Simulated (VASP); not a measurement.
Crystal: NbSn2.

```
Nb Sn
1.0
     0.00000    4.93000    9.56350
     2.82385    0.00000    9.56350
     2.82385    4.93000    0.00000
Nb Sn
4 8
Direct
  0.87680 0.87680 0.62320
  0.62320 0.62320 0.87680
  0.37320 0.37320 0.62680
  0.62680 0.62680 0.37320
  0.16740 0.16740 0.33260
  0.33260 0.33260 0.16740
  0.08260 0.08260 0.91740
  0.91740 0.91740 0.08260
  0.91870 0.58130 0.91870
  0.58130 0.91870 0.58130
  0.33130 0.66870 0.33130
  0.66870 0.33130 0.66870
```

| Item | Value |
| --- | --- |
| Program | VASP 6.6.1 |
| Task | relaxation of cell and atoms |
| Functional | PBE |
| Potentials or basis | VASP PAW PBE potentials, release 64 (Nb_sv, Sn_d) |
| Cutoff | 520 eV |
| k mesh | 6 × 6 × 6 |
| Occupations | gaussian, width 0.1 eV |
| Spin | no spin polarisation |

At the start: pressure 2.8 GPa; volume 22.19 Å³/atom.

Problem. Where does the relaxation end?

Solution. Over 8 steps the energy falls by 5.1 meV/atom and the volume is 22.78 Å³/atom (+2.6 %); space group Fddd (No. 70, to 0.05 Å).

The path:
```tsv
step	energy change (eV)	largest force (eV/Å)	pressure (GPa)	volume (Å³)
1	0.0000	0.0446	2.78	266.28
2	0.0095	0.0693	-2.72	281.41
3	-0.0607	0.0371	-0.03	273.42
4	-0.0607	0.0365	0.03	273.28
5	-0.0611	0.0214	0.04	273.30
6	-0.0613	0.0121	0.04	273.32
7	-0.0613	0.0089	0.04	273.35
8	-0.0613	0.0083	0.03	273.33
```

Final structure:
```
Nb Sn
1.0
     0.00000    4.96224    9.65827
     2.85156    0.00000    9.65827
     2.85156    4.96224    0.00000
Nb Sn
4 8
Direct
  0.87699 0.87699 0.62301
  0.62301 0.62301 0.87699
  0.37301 0.37301 0.62699
  0.62699 0.62699 0.37301
  0.16740 0.16740 0.33260
  0.33260 0.33260 0.16740
  0.08260 0.08260 0.91740
  0.91740 0.91740 0.08260
  0.91870 0.58130 0.91870
  0.58130 0.91870 0.58130
  0.33130 0.66870 0.33130
  0.66870 0.33130 0.66870
```

Cost: the PBE cell relaxation behind this (12 atoms in its input) took 68 min on 4 MPI ranks of Intel Xeon Platinum 8488C (Sapphire Rapids). Command: `mpirun -np 4 vasp_std > vasp.out`. The host was shared, so the time is rough.
